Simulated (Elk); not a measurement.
**Bi2Te3 (Tellurobismuthite) in Elk: the effect of functional**

The system is Bi2Te3 (Tellurobismuthite).

```
Bi Te
1.0
     2.19300    1.26613   10.16567
    -2.19300    1.26613   10.16567
     0.00000   -2.53226   10.16567
Bi Te
2 3
Cartesian
  0.0000 0.0000 18.2982
  0.0000 0.0000 12.1988
  0.0000 0.0000 24.1079
  0.0000 0.0000 6.3891
  0.0000 0.0000 0.0000
```

Alike in all runs:

```yaml
Program: Elk 11.2.3 (patched build)
Task: band structure
Potentials_or_basis: APW+lo
rgkmax: 8
k_mesh: 7 × 7 × 7
Occupations: fermi-dirac, width 0.05 eV
Spin: no spin polarisation
```

```tsv
functional	gap on the mesh (eV)
PBEsol	0.23
LDA	0.20
PBE	0.28
TB-mBJ	?
```

Q: What does the run with functional TB-mBJ give?

A: gap on the mesh 0.56 eV.

Caveats: spin-orbit coupling is left out, which as a rule narrows the gap of such compounds by several tenths of an eV; some core charge leaks from the spheres; this is a model potential without an energy functional, so only levels have meaning (some runs).

Wall-clock times with 5 atoms in the input: LDA band structure, 72 s; PBE band structure, 78 s; PBEsol band structure, 80 s; TB-mBJ band structure, 19 min. They ran on 8 threads of Intel Xeon 6975P-C (Granite Rapids). Each time covers all that its run computed. The hosts were shared, so the times are rough.
